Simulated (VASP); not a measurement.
Input and output of a VASP PBE single-point calculation on NaCoO2 (strained database structure)

INCAR

```
IBRION = -1
LWAVE = .FALSE.
NELM = 120
NSW = 0
LCHARG = .FALSE.
ISMEAR = -1
ISIF = 2
PREC = Accurate
ENCUT = 520
SIGMA = 0.02
LREAL = .FALSE.
NBANDS = 22
GGA = PE
LASPH = .TRUE.
EDIFF = 1E-7
```

KPOINTS

```
KPOINTS created by Atomic Simulation Environment
0
Gamma
10 10 10
0 0 0
```

KPOINTS_OPT

```
special points
11
Reciprocal
0.0000000000 0.0000000000 0.0000000000 1
-0.5000000000 -0.5000000000 -0.5000000000 1
-0.5000000000 -0.1829690963 -0.8170309037 1
-0.1829690963 0.1829690963 -0.5000000000 1
0.0000000000 0.0000000000 -0.5000000000 1
0.0000000000 0.3414845482 -0.3414845482 1
-0.3414845482 0.0000000000 -0.6585154518 1
-0.5000000000 0.0000000000 -0.5000000000 1
0.2000000000 0.4000000000 0.4000000000 1
0.3645830000 -0.4895830000 -0.4895830000 1
-0.4140630000 -0.4140630000 -0.1380210000 1
```

POSCAR

```
Na Co O
 1.0000000000000000
     1.5101927811531912    0.8719102087270251    5.5757072814999997
    -1.5101927811531912    0.8719102087270251    5.5757072814999997
     0.0000000000000000   -1.7438204174540501    5.5757072814999997
 Na  Co  O
   1   1   2
Cartesian
 -0.0000000000000000 -0.0000000000000000  2.8572680889260216
  0.0000000000000001  0.0000000000000000 16.7112846230645182
  0.0000000000000000 -0.0000000000000000  6.5340840628547383
  0.0000000000000001 -0.0000000000000000 10.1558085286540649
```

VASP ran with the recommended PBE PAW datasets (28 valence electrons in the cell).

Command

```
mpirun -np 1 vasp_std
```

From OUTCAR

```
k-points           NKPTS =    116   k-points in BZ     NKDIM =    116   number of bands    NBANDS=     22

   NELECT =      28.0000    total number of electrons

   dimension x,y,z NGX =    48 NGY =   48 NGZ =   48
   dimension x,y,z NGXF=    96 NGYF=   96 NGZF=   96

  energy-cutoff  :      520.00
  volume of cell :       44.05
      direct lattice vectors                 reciprocal lattice vectors
     1.510192781  0.871910209  5.575707281     0.331083558  0.191151182  0.059783148
    -1.510192781  0.871910209  5.575707281    -0.331083558  0.191151182  0.059783148
     0.000000000 -1.743820417  5.575707281     0.000000000 -0.382302363  0.059783148

 k-points in reciprocal lattice and weights: KPOINTS created by Atomic Simulation Env
   0.00000000  0.00000000  0.00000000       0.001
   0.10000000  0.00000000  0.00000000       0.006
   0.20000000  0.00000000  0.00000000       0.006
   0.30000000  0.00000000  0.00000000       0.006
   0.40000000  0.00000000  0.00000000       0.006
   0.50000000  0.00000000 -0.00000000       0.003
   0.10000000  0.10000000  0.00000000       0.006
   0.20000000  0.10000000 -0.00000000       0.012
   ...

 E-fermi :   4.7982

 k-point     1 :       0.0000    0.0000    0.0000
  band No.  band energies     occupation
      1     -19.3713      2.00000
      2     -19.3534      2.00000
      3     -19.3534      2.00000
      4     -14.6850      2.00000
      5     -13.1149      2.00000
      6      -1.4217      2.00000
      7      -0.2770      2.00000
      8      -0.2770      2.00000
      9       2.2075      2.00000
     10       2.4932      2.00000
     11       2.4932      2.00000
     12       3.4141      2.00000
     13       3.4141      2.00000
     14       4.2428      2.00000
     15       6.3064      0.00000
     16       6.3064      0.00000
     17       6.8367      0.00000
     18      11.9019      0.00000
     19      13.0253      0.00000
     20      19.5494      0.00000
     21      20.7033      0.00000
     22      20.7033      0.00000

 k-point     2 :       0.1000    0.0000    0.0000
  band No.  band energies     occupation
      1     -19.3756      2.00000
      2     -19.3648      2.00000
      3     -19.3578      2.00000
      4     -14.5926      2.00000
      5     -13.1170      2.00000
      6      -1.2871      2.00000
      7      -0.4166      2.00000
      8      -0.2239      2.00000
      9       1.8470      2.00000
     10       2.2195      2.00000
     11       2.3667      2.00000
     12       3.5640      2.00000
     13       3.6344      2.00000
     14       4.2677      2.00000
     15       6.0452      0.00000
     16       6.2480      0.00000
     17       7.2356      0.00000
     18      12.2545      0.00000
     19      13.2654      0.00000
     20      19.3183      0.00000
     21      19.7275      0.00000
     22      20.1522      0.00000

 k-point     3 :       0.2000    0.0000    0.0000
  band No.  band energies     occupation
      1     -19.4303      2.00000
      2     -19.3692      2.00000
      3     -19.3500      2.00000
      4     -14.3390      2.00000
      5     -13.1268      2.00000
      6      -0.9327      2.00000
      7      -0.6842      2.00000
      8      -0.0827      2.00000
      9       0.7576      2.00000
     10       1.7735      2.00000
     11       2.5329      2.00000
     12       3.6746      2.00000
     13       3.8999      2.00000
     14       4.2704      2.00000
     15       5.5883      0.00000
     16       6.1431      0.00000
     17       8.0926      0.00000
     18      13.0161      0.00000
     19      13.9131      0.00000
     20      17.3138      0.00000
     21      18.3055      0.00000
     22      19.6574      0.00000

 k-point     4 :       0.3000    0.0000    0.0000
  band No.  band energies     occupation
      1     -19.4968      2.00000
      2     -19.3833      2.00000
      3     -19.3312      2.00000
      4     -13.9926      2.00000
      5     -13.1541      2.00000
      6      -1.0328      2.00000
      7      -0.6395      2.00000
      8       0.0902      2.00000
      9       0.1468      2.00000
     10       1.4165      2.00000
     11       2.3015      2.00000
     12       3.6943      2.00000
     13       3.9513      2.00000
     14       4.1780      2.00000
     15       5.4758      0.00000
     16       6.1142      0.00000
     17       9.0234      0.00000
     18      13.7672      0.00000
     19      14.3403      0.00000
     20      15.6905      0.00000
     21      17.2420      0.00000
     22      18.8789      0.00000

 k-point     5 :       0.4000    0.0000    0.0000
  band No.  band energies     occupation
      1     -19.5495      2.00000
      2     -19.3947      2.00000
      3     -19.3159      2.00000
      4     -13.6536      2.00000
      5     -13.2174      2.00000
      6      -1.5915      2.00000
      7      -0.5969      2.00000
      8       0.2124      2.00000
      9       0.4952      2.00000
     10       1.2304      2.00000
     11       1.7764      2.00000
     12       3.6154      2.00000
     13       3.8497      2.00000
     14       4.0733      2.00000
     15       5.6430      0.00000
     16       6.1605      0.00000
     17       9.9289      0.00000
     18      13.1295      0.00000
     19      14.4158      0.00000
     20      15.6905      0.00000
     21      16.6849      0.00000
     22      18.5173      0.00000

 k-point     6 :       0.5000    0.0000   -0.0000
  band No.  band energies     occupation
      1     -19.5694      2.00000
      2     -19.3990      2.00000
      3     -19.3101      2.00000
      4     -13.4591      2.00000
      5     -13.3020      2.00000
      6      -1.8449      2.00000
      7      -0.5430      2.00000
      8       0.2477      2.00000
      9       0.7747      2.00000
     10       1.1873      2.00000
     11       1.4616      2.00000
     12       3.5425      2.00000
     13       3.7848      2.00000
     14       4.0379      2.00000
     15       5.7406      0.00000
     16       6.1900      0.00000
     17      10.4996      0.00000
     18      12.3263      0.00000
     19      14.6918      0.00000
     20      15.6732      0.00000
     21      16.5478      0.00000
     22      18.5623      0.00000

 k-point     7 :       0.1000    0.1000    0.0000
  band No.  band energies     occupation
      1     -19.3756      2.00000
      2     -19.3650      2.00000
      3     -19.3578      2.00000
      4     -14.5898      2.00000
      5     -13.1202      2.00000
      6      -1.2755      2.00000
      7      -0.4181      2.00000
      8      -0.2239      2.00000
      9       1.8624      2.00000
     10       2.2194      2.00000
     11       2.3229      2.00000
     12       3.5667      2.00000
     13       3.6337      2.00000
     14       4.2790      2.00000
     15       6.0113      0.00000
     16       6.2496      0.00000
     17       7.2989      0.00000
     18      12.1877      0.00000
     19      13.2944      0.00000
     20      19.3665      0.00000
     21      19.5834      0.00000
     22      20.1472      0.00000

 k-point     8 :       0.2000    0.1000   -0.0000
  band No.  band energies     occupation
      1     -19.4118      2.00000
      2     -19.3672      2.00000
      3     -19.3550      2.00000
      4     -14.4153      2.00000
      5     -13.1279      2.00000
      6      -1.0289      2.00000
      7      -0.5981      2.00000
      8      -0.1429      2.00000
      9       1.1236      2.00000
     10       1.7716      2.00000
     11       2.5066      2.00000
     12       3.6682      2.00000
     13       3.8597      2.00000
     14       4.2949      2.00000
     15       5.7189      0.00000
     16       6.0642      0.00000
     17       7.9576      0.00000
     18      12.6657      0.00000
     19      13.8092      0.00000
     20      18.0567      0.00000
     21      18.6209      0.00000
     22      19.4849      0.00000

 k-point     9 :       0.3000    0.1000    0.0000
  band No.  band energies     occupation
      1     -19.4687      2.00000
      2     -19.3837      2.00000
      3     -19.3380      2.00000
      4     -14.1156      2.00000
      5     -13.1443      2.00000
      6      -0.8452      2.00000
      7      -0.6708      2.00000
      8      -0.0443      2.00000
      9       0.3468      2.00000
     10       1.3409      2.00000
     11       2.4524      2.00000
     12       3.7231      2.00000
     13       4.0428      2.00000
     14       4.2077      2.00000
     15       5.5333      0.00000
     16       5.9073      0.00000
     17       8.7995      0.00000
     18      13.4054      0.00000
     19      14.5995      0.00000
     20      16.2442      0.00000
     21      17.5567      0.00000
     22      18.5612      0.00000

 ...

  Total       -3.4699735     -3.4699735     -3.0500712     -0.0000000      0.0000000      0.0000000
  in kB     -126.2063989   -126.2063989   -110.9341338     -0.0000000      0.0000000      0.0000000
  external PRESSURE =    -121.1156439 kB  Pullay stress =       0.0000000 kB

 POSITION                                       TOTAL-FORCE (eV/Angst)
 -----------------------------------------------------------------------------------
      0.00000      0.00000      2.85727         0.000000     -0.000000     -0.005138
      0.00000      0.00000     16.71128         0.000000     -0.000000     -0.017280
      0.00000      0.00000      6.53408         0.000000      0.000000      0.057845
      0.00000      0.00000     10.15581         0.000000     -0.000000     -0.035428
 -----------------------------------------------------------------------------------
    total drift:                                0.000000     -0.000000      0.000558

  FREE ENERGIE OF THE ION-ELECTRON SYSTEM (eV)
  ---------------------------------------------------
  free  energy   TOTEN  =       -23.2175568854 eV

  energy  without entropy=      -23.2175568848  energy(sigma->0) =      -23.21755689
```

```yaml
gap_between_bands_v_and_c: 0.68 eV
least_direct_gap: 0.81 eV
pressure: -12.1 GPa
largest_force: 0.06 eV/Å
```

Band v is the last that the valence electrons fill when counted band by band, and c is the next.

The run took about 5.7 min on one core of a shared host (Intel Xeon Platinum 8488C) and held 0.37 GiB at most.
